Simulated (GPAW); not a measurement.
The system is MgO2.

```xyz
3
Lattice="1.6048 0.9265 3.4940 -1.6048 0.9265 3.4940 0.0000 -1.8530 3.4940" Properties=species:S:1:pos:R:3 pbc="T T T"
Mg    0.0000    0.0000    0.0000
O     0.0000    0.0000    5.9874
O     0.0000    0.0000    4.4945
```

The cell comes from a database or a generator and needn't be the stable form of this composition.

```yaml
Program: GPAW 26.7.0
Task: relaxation of cell and atoms
Functional: PBEsol
Dispersion: D3(BJ)
Potentials_or_basis: PAW data sets generated in the run's folder for this functional
Cutoff: 800 eV
Basis: pw
k_mesh: 7 × 7 × 7
Occupations: fermi-dirac, width 0.05 eV
Spin: no spin polarisation
```

At the start: pressure -6.8 GPa; volume 10.39 Å³/atom.

Q: Where does the relaxation end?

A: Over 11 steps the energy falls by 11.1 meV/atom and the volume is 9.86 Å³/atom (-5.1 %); space group R-3m (No. 166, to 0.05 Å).

The path:
```csv
step,energy change (eV),largest force (eV/Å),pressure (GPa),volume (Å³)
1,0.0000,0.3244,-6.77,31.17
2,-0.0094,0.0490,-5.73,30.97
3,-0.0228,0.3847,-2.85,30.38
4,-0.0291,0.3425,-1.14,29.97
5,-0.0326,0.0614,0.21,29.60
6,-0.0328,0.0098,0.08,29.61
7,-0.0330,0.0487,-0.05,29.62
8,-0.0332,0.0726,-0.16,29.62
9,-0.0334,0.0589,-0.16,29.60
10,-0.0334,0.0213,-0.07,29.58
11,-0.0334,0.0024,-0.01,29.58
```

Final structure:
```cif
data_structure
_symmetry_space_group_name_H-M 'P 1'
_symmetry_Int_Tables_number 1
_cell_length_a 3.8986
_cell_length_b 3.8986
_cell_length_c 3.8986
_cell_angle_alpha 47.601
_cell_angle_beta 47.601
_cell_angle_gamma 47.601
_cell_volume 29.58
loop_
_atom_site_label
_atom_site_type_symbol
_atom_site_fract_x
_atom_site_fract_y
_atom_site_fract_z
_atom_site_occupancy
Mg1 Mg 0.00000 0.00000 0.00000 1
O1 O 0.57078 0.57078 0.57078 1
O2 O 0.42922 0.42922 0.42922 1
```

Caveat: the real-space grid changes only in steps as the cell moves.

Time and hardware: the PBEsol+D3(BJ) cell relaxation behind this (3 atoms in its input) took 6 min on one thread of Arm Neoverse V1. The host was shared with other jobs, which can slow a run.
